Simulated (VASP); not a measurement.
# Ti2O (P-3m1) in VASP: notebook

The runs below take Ti2O through single point, with PBE.

Program: VASP 6.6.1. These are calculated values, not measurements. Logs are shortened: lines on timing, memory, paths and dates and some standing lists are left out, and cuts for length are marked.

### 1 The structure

The structure is trigonal, space group P-3m1 (No. 164). Conventional cell: a = 2.919 Å, b = 2.919 Å, c = 4.713 Å, α = 90.00°, β = 90.00°, γ = 120.00°. Ti (site symmetry 3m) is surrounded by 3 O at 2.14 Å. O (site symmetry -3m) is surrounded by 6 Ti at 2.14 Å.

### 2 Single point, PBE

Contents of INCAR:

```
SYSTEM = Ti2O
ADDGRID = .False.
ALGO = Normal
EDIFF = 1E-6
ENCUT = 900
GGA = PE
ISIF = 2
ISMEAR = 0
LASPH = .True.
LCHARG = .False.
LREAL = Auto
LWAVE = .False.
NELM = 100
PREC = Accurate
SIGMA = 0.05
```

Contents of KPOINTS:

```
k-points
0
Gamma
  11 11 6
  0 0 0
```

Contents of POSCAR:

```
Ti2O
1.0
    2.9194000000      0.0000000000      0.0000000000
   -1.4597000000      2.5282745638      0.0000000000
    0.0000000000      0.0000000000      4.7130000000
Ti O
2 1
Direct
    0.3122740000      0.6520910000      0.7058380000
    0.6844540000      0.3305170000      0.2873400000
   -0.0178690000     -0.0046390000      0.0063140000
```

Potentials or basis: VASP PAW PBE potentials, release 64 (Ti_sv, O_h).

On the command line:

```sh
$ cat potpaw_PBE.64/Ti_sv/POTCAR potpaw_PBE.64/O_h/POTCAR > POTCAR
$ mpirun -np 1 vasp_std > vasp.out
```

OUTCAR:

```text
SYSTEM = Ti2O
   EDIFF = 1E-6
   ENCUT = 900
   GGA = PE
   ISIF = 2
   ISMEAR = 0
   LASPH = .True.
   LREAL = Auto
   NELM = 100
   PREC = Accurate

 Found    364 irreducible k-points:

 Following reciprocal coordinates:
            Coordinates               Weight
  0.000000  0.000000  0.000000      1.000000
  0.090909  0.000000  0.000000      2.000000
  0.000000  0.090909  0.000000      2.000000
 -0.090909  0.090909  0.000000      2.000000
  0.181818  0.000000  0.000000      2.000000
  0.000000  0.181818  0.000000      2.000000
   k-points           NKPTS =    364   k-points in BZ     NKDIM =    364   number of bands    NBANDS=     19
   number of dos      NEDOS =    301   number of ions     NIONS =      3
   total plane-waves  NPLWV =  43200
   dimension x,y,z NGX =    30 NGY =   30 NGZ =   48
   dimension x,y,z NGXF=    60 NGYF=   60 NGZF=   96
   ions per type =               2   1
   NGX,Y,Z   is equivalent  to a cutoff of  17.08, 17.08, 16.93 a.u.
   NGXF,Y,Z  is equivalent  to a cutoff of  34.17, 34.17, 33.86 a.u.
 SYSTEM =  Ti2O
   PREC   = accura    normal or accurate (medium, high low for compatibility)
   ISTART =      0    job   : 0-new  1-cont  2-samecut
   ICHARG =      2    charge: 1-file 2-atom 10-const
   ISPIN  =      1    spin polarized calculation?
   LNONCOLLINEAR =      F non collinear calculations
   LSORBIT =      F    spin-orbit coupling
   LASPH  =      T    aspherical Exc in radial PAW
   ENCUT  =  900.0 eV  66.15 Ry    8.13 a.u.   7.14  7.14 11.53*2*pi/ulx,y,z
   NELM   =    100;   NELMIN=  2; NELMDL= -5     # of ELM steps
   EDIFF  = 0.1E-05   stopping-criterion for ELM
   LREAL  =      T    real-space projection
   EDIFFG = 0.1E-04   stopping-criterion for IOM
   NSW    =      0    number of steps for IOM
[... 9 lines left out ...]
   EMIN   =  10.00;   EMAX   =-10.00  energy-range for DOS
   EFERMI =   0.00;   METHOD = LEGACY
   ISMEAR =     0;   SIGMA  =   0.05  broadening in eV -4-tet -1-fermi 0-gaus
   EFERMI_NEDOS =   21; number of points for ismear=-14 and -15
   IALGO  =     38    algorithm
[... 12 lines left out ...]
   LRPA    =     F    only Hartree local field effects (RPA)
 non-spin polarized calculation
 Gauss-broadening in eV      SIGMA  =   0.05
  energy-cutoff  :      900.00
  volume of cell :       34.79
 maximum number of plane-waves:      2148
 NGX is ok and might be reduce to    30
   NGX = 15   NGY = 15   NGZ = 23

 number of electron      29.9999999 magnetization

 Free energy of the ion-electron system (eV)
  ---------------------------------------------------
  ext. energy  EPLUGINS =         0.00000000
  ---------------------------------------------------
  free energy    TOTEN  =       -25.69246588 eV

  energy without entropy =      -25.69154636  energy(sigma->0) =      -25.69200612

 E-fermi :  10.7142     XC(G=0): -12.5041

 val. band max:       10.6995739959   @ k =  -0.0909  -0.4545   0.5000
 cond. band min:      10.7187959955   @ k =   0.0000   0.0000   0.3333
 fundamental gap:      0.0192219996
 Fermi energy:        10.7141877926

 k-point     1 :       0.0000    0.0000    0.0000
  band No.  band energies     occupation
      1     -46.5495      2.00000
      2     -46.3119      2.00000
      3     -23.3032      2.00000
      4     -22.5098      2.00000
      5     -22.4635      2.00000
      6     -22.3473      2.00000
[... 11 lines left out ...]
     18      11.3633      0.00000
     19      11.4623      0.00000

 k-point     2 :       0.0909    0.0000    0.0000
  band No.  band energies     occupation
      1     -46.5385      2.00000
      2     -46.3101      2.00000
      3     -23.2784      2.00000
      4     -22.5740      2.00000
      5     -22.4827      2.00000
      6     -22.3620      2.00000
[... 11 lines left out ...]
     18      11.3621      0.00000
     19      11.6855      0.00000

 k-point     3 :       0.0000    0.0909    0.0000
  band No.  band energies     occupation
      1     -46.5391      2.00000
      2     -46.3095      2.00000
      3     -23.2797      2.00000
      4     -22.5553      2.00000
      5     -22.5000      2.00000
      6     -22.3742      2.00000
[... 11 lines left out ...]
     18      11.5437      0.00000
     19      11.6421      0.00000

 k-point     4 :      -0.0909    0.0909    0.0000
  band No.  band energies     occupation
      1     -46.5393      2.00000
      2     -46.3093      2.00000
      3     -23.2802      2.00000
      4     -22.5473      2.00000
      5     -22.5082      2.00000
      6     -22.3776      2.00000
[... 11 lines left out ...]
     18      11.5549      0.00000
     19      11.6262      0.00000

 k-point     5 :       0.1818    0.0000    0.0000
  band No.  band energies     occupation
      1     -46.5077      2.00000
      2     -46.3065      2.00000
      3     -23.2109      2.00000
      4     -22.7157      2.00000
      5     -22.5289      2.00000
      6     -22.4703      2.00000
[... 11 lines left out ...]
     18      11.7754      0.00000
     19      12.2490      0.00000

 k-point     6 :       0.0000    0.1818    0.0000
  band No.  band energies     occupation
      1     -46.5101      2.00000
      2     -46.3039      2.00000
      3     -23.2163      2.00000
      4     -22.6932      2.00000
      5     -22.5464      2.00000
      6     -22.4838      2.00000
[... 11 lines left out ...]
     18      11.9909      0.00000
     19      12.1775      0.00000

 [... further k-points ...]
[... 5 lines left out ...]
  --------------------------------------------------------------------------------------
  -------------------------------------------------------------------------------------
  Total        2.1196413      1.8505677      4.6240529      0.2268174      0.1088330      0.0103120
  in kB       97.6242433     85.2315309    212.9698349     10.4465205      5.0125184      0.4749391
  external PRESSURE =     131.9418697 kB  Pullay stress =       0.0000000 kB

 VOLUME and BASIS-vectors are now :
 -----------------------------------------------------------------------------
  energy-cutoff  :      900.00
  volume of cell :       34.79
      direct lattice vectors                 reciprocal lattice vectors
     2.919400000  0.000000000  0.000000000     0.342536138  0.197763331  0.000000000
    -1.459700000  2.528274564  0.000000000     0.000000000  0.395526662  0.000000000
     0.000000000  0.000000000  4.713000000     0.000000000  0.000000000  0.212179079

 POSITION                                       TOTAL-FORCE (eV/Angst)
 -----------------------------------------------------------------------------------
     -0.04020      1.64867      3.32661         0.177588      0.171918      2.847824
      1.51574      0.83564      1.35423        -0.547039     -0.067305     -2.267192
      1.41430      2.51655      0.02976         0.369451     -0.104613     -0.580632
 -----------------------------------------------------------------------------------
    total drift:                                0.001174      0.001950      0.000563

  FREE ENERGIE OF THE ION-ELECTRON SYSTEM (eV)
  ---------------------------------------------------
  free  energy   TOTEN  =       -25.6924658780 eV

  energy  without entropy=      -25.6915463633  energy(sigma->0) =      -25.69200612
```

OSZICAR:

```text
N       E                     dE             d eps       ncg     rms          rms(c)
DAV:   1     0.414782966699E+03    0.41478E+03   -0.21924E+04 13832   0.289E+03
DAV:   2     0.413995240676E+02   -0.37338E+03   -0.36552E+03 13883   0.649E+02
DAV:   3    -0.258091056422E+02   -0.67209E+02   -0.65195E+02 25341   0.191E+02
DAV:   4    -0.293891951245E+02   -0.35801E+01   -0.35523E+01 17749   0.517E+01
DAV:   5    -0.295952926473E+02   -0.20610E+00   -0.20565E+00 22404   0.980E+00    0.176E+01
DAV:   6    -0.259036970976E+02    0.36916E+01   -0.22908E+01 18218   0.487E+01    0.640E+00
DAV:   7    -0.256969498654E+02    0.20675E+00   -0.26348E+00 21536   0.152E+01    0.330E+00
DAV:   8    -0.257396589158E+02   -0.42709E-01   -0.74208E-01 21520   0.140E+01    0.235E+00
DAV:   9    -0.256868444068E+02    0.52815E-01   -0.45103E-01 19586   0.921E+00    0.108E+00
DAV:  10    -0.256912350097E+02   -0.43906E-02   -0.62569E-02 22169   0.380E+00    0.243E-01
DAV:  11    -0.256923646470E+02   -0.11296E-02   -0.75234E-03 18331   0.102E+00    0.980E-02
DAV:  12    -0.256924691442E+02   -0.10450E-03   -0.11753E-03 22338   0.449E-01    0.517E-02
DAV:  13    -0.256924697299E+02   -0.58563E-06   -0.17049E-04 19172   0.147E-01    0.195E-02
DAV:  14    -0.256924680574E+02    0.16724E-05   -0.28958E-05 21580   0.736E-02    0.616E-03
DAV:  15    -0.256924659093E+02    0.21481E-05   -0.47337E-06 16038   0.320E-02    0.204E-03
DAV:  16    -0.256924658780E+02    0.31304E-07   -0.47411E-07  9760   0.839E-03
   1 F= -.25692466E+02 E0= -.25692006E+02  d E =-.919515E-03
```

Wall time 8.2 min (1 thread of Intel Xeon Platinum 8559C (Emerald Rapids), shared host); peak memory 0.44 GiB.

These settings aren't checked as converged: the numbers below hold their error.

What came out:

| Quantity | Value |
| --- | --- |
| Free energy | -25.6925 eV |
| Pressure | 13.2 GPa |
| Largest force | 2.859 eV/Å |
| Band gap on the k mesh | none (metal or under the smearing width) |

Caveat: the cutoff is under 1.25 times the usual one of these potentials, so pressure, stress and relaxed cells hold a basis-set (Pulay) error; semilocal functionals often make such compounds metallic where correlation or magnetic order opens a gap, which also shifts bond lengths.

### 3 Single point, PBE

Changes to INCAR since step 2:

```diff
@@ -3,3 +3,3 @@
 ALGO = Normal
-EDIFF = 1E-6
+EDIFF = 1E-4
 ENCUT = 900
@@ -10,3 +10,3 @@
 LCHARG = .False.
-LREAL = Auto
+LREAL = .False.
 LWAVE = .False.
```

KPOINTS is that of step 2.

Contents of POSCAR:

```
Ti2O
1.0
    2.9194000000      0.0000000000      0.0000000000
   -1.4597000000      2.5282745638      0.0000000000
    0.0000000000      0.0000000000      4.7130000000
Ti O
2 1
Direct
    0.3333333333      0.6666666667      0.7212600000
    0.6666666667      0.3333333333      0.2787400000
    0.0000000000      0.0000000000      0.0000000000
```

Potentials or basis: VASP PAW PBE potentials, release 64 (Ti_sv, O_h).

On the command line:

```sh
$ cat potpaw_PBE.64/Ti_sv/POTCAR potpaw_PBE.64/O_h/POTCAR > POTCAR
$ mpirun -np 1 vasp_std > vasp.out
```

It took 50 s on 1 thread of Intel Xeon Platinum 8559C (Emerald Rapids), shared host; peak memory 0.27 GiB.

The run converged, but some of its settings lie outside the range that counts as converged, so its numbers aren't taken as properties of the crystal.

Results:

| Quantity | Value |
| --- | --- |
| Free energy | -25.9321 eV |
| Pressure | 11.9 GPa |
| Largest force | 1.062 eV/Å |
| Band gap on the k mesh | none (metal or under the smearing width) |

Caveat: the cutoff is under 1.25 times the usual one of these potentials, so pressure, stress and relaxed cells hold a basis-set (Pulay) error; semilocal functionals often make such compounds metallic where correlation or magnetic order opens a gap, which also shifts bond lengths; forces of over 1 eV/Å show positions far from the minimum, so gaps and moduli don't describe the material at rest.

### 4 Single point, PBE

INCAR is that of step 3.

KPOINTS is that of step 3.

Contents of POSCAR:

```
Ti2O
1.0
    2.9194000000      0.0000000000      0.0000000000
   -1.4597000000      2.5282745638      0.0000000000
    0.0000000000      0.0000000000      4.7130000000
Ti O
2 1
Direct
    0.3122740000      0.6520910000      0.7058380000
    0.6844540000      0.3305170000      0.2873400000
   -0.0178690000     -0.0046390000      0.0063140000
```

On the command line:

```sh
$ cat potpaw_PBE.64/Ti_sv/POTCAR potpaw_PBE.64/O_h/POTCAR > POTCAR
$ mpirun -np 1 vasp_std > vasp.out
```

Wall time 3.9 min (1 thread of Intel Xeon Platinum 8559C (Emerald Rapids), shared host); peak memory 0.58 GiB.

The run converged, but some of its settings lie outside the range that counts as converged, so its numbers aren't taken as properties of the crystal.

Results:

```yaml
Free_energy: -25.6918 eV
Pressure: 13.2 GPa
Largest_force: 2.865 eV/Å
Band_gap_on_the_k_mesh: none (metal or under the smearing width)
```

Caveat: the cutoff is under 1.25 times the usual one of these potentials, so pressure, stress and relaxed cells hold a basis-set (Pulay) error; semilocal functionals often make such compounds metallic where correlation or magnetic order opens a gap, which also shifts bond lengths.
